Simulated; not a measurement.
**AgCl: stiffness from a series of strains**

```
CELL_PARAMETERS angstrom
1.87091 -5.55660 0.00000
1.87091 5.55660 0.00000
0.00000 0.00000 3.92404
ATOMIC_POSITIONS crystal
Ag 0.39656 0.60344 0.75000
Ag 0.60344 0.39656 0.25000
Cl 0.86545 0.13455 0.25000
Cl 0.13455 0.86545 0.75000
```

Atom numbers follow the list: Ag1, Ag2, Cl3, Cl4.

The cell is the one relaxed in the Materials Project (mp-570858), not relaxed further here; entries there can be hypothetical.

These are results of DFT, PBE, all-electron LAPW, scalar-relativistic, not measurements.

The runs use a Γ-centred 9×9×8 k mesh, Fermi–Dirac smearing of 0.03 eV, basis error target 1 meV/atom, no spin polarisation.

The strain is applied along the Cartesian axes of the cell as listed (the other components stay zero). Fractional coordinates are held (clamped ions).

σ is the change of stress from the unstrained cell, whose pressure is 1.70 GPa (positive in compression); in σ tension is positive, so slopes are stress–strain coefficients at that pressure.

Only quantities that a quadratic follows smoothly over the whole series are listed; rougher ones are left out.

```
    εzz  σzz (GPa)  σxx (GPa)
-0.0300      -2.63      -2.21
-0.0200      -1.70      -1.41
-0.0100      -0.82      -0.67
 0.0000       0.00       0.00
 0.0100       0.77       0.61
 0.0300       2.15       1.68
```

Fit the series and read off the stiffness at zero strain.

Least-squares fits y = p0 + p1 x + p2 x² to the rows give σzz (GPa): p1 = 79.7, p2 = -270; σxx (GPa): p1 = 64.7, p2 = -290. So C33 = 80 GPa and C13 = 65 GPa, for these axes.

One run, at εzz = 0.0200, is withheld. Predict its row.

The fits give 1.49, 1.18; the run gave 1.48, 1.17.

Time and hardware: 7 timed runs behind this (inputs of 4 atoms) took 57 s to 1.8 min of wall time each (median 99 s), on one thread of Arm Neoverse V1 or Intel Xeon Platinum 8488C (Sapphire Rapids), where recorded. Some hosts were shared, and the program was a development build.
